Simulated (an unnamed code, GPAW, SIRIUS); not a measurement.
## MgSe: energy against volume and a worked fit

```cif
data_structure
_symmetry_space_group_name_H-M 'F-43m'
_symmetry_Int_Tables_number 216
_cell_length_a 5.9379
_cell_length_b 5.9379
_cell_length_c 5.9379
_cell_angle_alpha 90.000
_cell_angle_beta 90.000
_cell_angle_gamma 90.000
_cell_volume 209.36
loop_
_atom_site_label
_atom_site_type_symbol
_atom_site_symmetry_multiplicity
_atom_site_Wyckoff_symbol
_atom_site_fract_x
_atom_site_fract_y
_atom_site_fract_z
_atom_site_occupancy
Se1 Se 4 c 0.25000 0.25000 0.25000 1
Mg1 Mg 4 a 0.00000 0.00000 0.00000 1
```

The cell comes from a database or a generator and needn't be the stable form of this composition.

The cell was scaled at fixed shape and fractions and run with the unnamed code, all-electron LAPW, scalar-relativistic; PBEsol, k mesh 8 × 8 × 8 on the cell of 2 atoms, fermi-dirac occupations of 0.05 eV, no spin polarisation, no spin-orbit coupling. Energies are those that the program minimises, any entropy of the smearing included.

```csv
V (Å³/atom),energy over the lowest row (meV/atom)
24.5995,15.140
25.1229,6.418
25.6463,?
26.1697,0.000
26.6931,1.599
27.2165,6.005
27.7399,12.944
```

Problem. Fit the third-order Birch-Murnaghan form, give V0, B0 and B′, and predict the energy left open.

Solution. With y = (V0/V)^(2/3), E = E0 + (9 V0 B0/16) [(y - 1)³ B′ + (y - 1)² (6 - 4y)]. Least squares through the rows shown give V0 = 26.1519 Å³/atom, E0 = -0.004 meV, B0 = 47.52 GPa (1 eV/Å³ = 160.218 GPa) and B′ = 4.04, with a largest miss of 0.002 meV. At V = 25.6463 the form with these constants gives 1.494 meV; the run gave 1.497 meV an atom. Other set-ups at this level, from all their volumes (Å³/atom, GPa): GPAW, PAW data sets generated for this functional: V0 26.196, B0 47.73; SIRIUS, PseudoDojo 0.4.1 PBEsol standard (scalar relativistic): V0 26.171, B0 47.53.

The energy well is slightly anharmonic: the smallest volume costs 15.140 meV/atom and the largest 12.944, although the largest lies a little further from the minimum. On compression, the overlap repulsion between the filled shells of Mg and Se rises faster than the electrostatic and polar-covalent attraction, whereas on expansion both fade. The modest stiffness of 47.52 GPa fits long bonds to a large, polarisable selenide ion in an open tetrahedral network.

With B′ at 4.04, the cubic term in strain nearly vanishes, so the curve is close to the second-order Birch form. The open energy is reproduced well, but it lies near the minimum and between fitted points, which makes it a test of interpolation and only a weak one of B′ or of behaviour under strong compression. The close agreement among the three set-ups suggests that core treatment and basis matter little here; it doesn't measure the error of the shared functional. Uniform scaling also leaves the resistance to shear undetermined.

Wall times with 2 atoms in the input: PBEsol equation of state in the unnamed code, 78 s on one thread of Intel Xeon at 2.7 GHz. The hosts were shared with other jobs. The unnamed code was a development build.
